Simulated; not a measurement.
A relaxed cell of GePt₃ is given with its symmetry left out. It was relaxed at this level from a Materials Project cell.

These are results of an electronic-structure code, DFT PBE, scalar-relativistic, plane waves, PAW, not measurements. Cutoff 420 eV, Γ-centred mesh, Gaussian smearing, no spin polarisation.

```
Ge Pt
1.0
     3.97784   -3.97188    0.00000
     3.97784    3.97188    0.00000
    -3.85361    0.00000    3.97673
Ge Pt
2 6
Direct
  0.27222 0.27222 0.04686
  0.72778 0.72778 0.95314
  0.73339 0.26661 0.50000
  0.26661 0.73339 0.50000
  0.72112 0.72112 0.39217
  0.27888 0.27888 0.60783
  0.19762 0.80238 0.00000
  0.80238 0.19762 0.00000
```

Formation energies are uncorrected and refer to the elements' standard structures at the same level.

(1) What space group does it have?

(2) What is its formation energy per atom?

(3) Is it a metal?

Answers

(1) C2/m (No. 12). Conventional cell: a = 7.956 Å, b = 7.944 Å, c = 5.538 Å, β = 134.1°. Ge is surrounded by 6 Pt at 2.47–2.63 Å and 6 Pt at 3.04–3.20 Å; around Pt on a site of symmetry 2 lie 2 Ge at 2.59 Å, 8 Pt at 2.81–2.89 Å and 2 Ge at 3.04 Å; Pt on a site of symmetry m has 1 Ge at 2.47 Å, 1 Ge at 2.63 Å, 8 Pt at 2.81–2.89 Å, 2 Ge at 3.07–3.20 Å and 1 Pt at 3.16 Å; around Pt on a second site of symmetry 2 lie 2 Ge at 2.54 Å, 8 Pt at 2.82–2.88 Å, 2 Ge at 3.13 Å and 1 Pt at 3.14 Å.

(2) −0.32 eV/atom. It lies below the elements, which doesn't yet make it stable against other compounds or structures.

(3) Yes, bands cross the Fermi level on the 8×8×10 mesh.

The last run used an 8×8×10 mesh (in the run's order of axes) for its 8-atom cell and Gaussian smearing of 0.10 eV. Spin–orbit coupling, which can matter for Pt, is left out. A later test with randomly moved atoms came back to the same energy, though modes that don't fit the test's cell weren't probed.

Wall-clock times with 8 atoms in the input, where recorded: PBE single point, 2.7 s; PBE cell relaxation (2 runs), 31 s to 2 min each. They ran on 4 threads of Intel Xeon Platinum 8488C (Sapphire Rapids). Launch command: `dft run input.yaml --threads 4 --pin off --max-ram 8192MiB --backend cpu --events-out ev --progress --plain --runs-dir out`. This isn't a like-for-like benchmark. The hosts were shared, so the times are rough. The program was a development build.
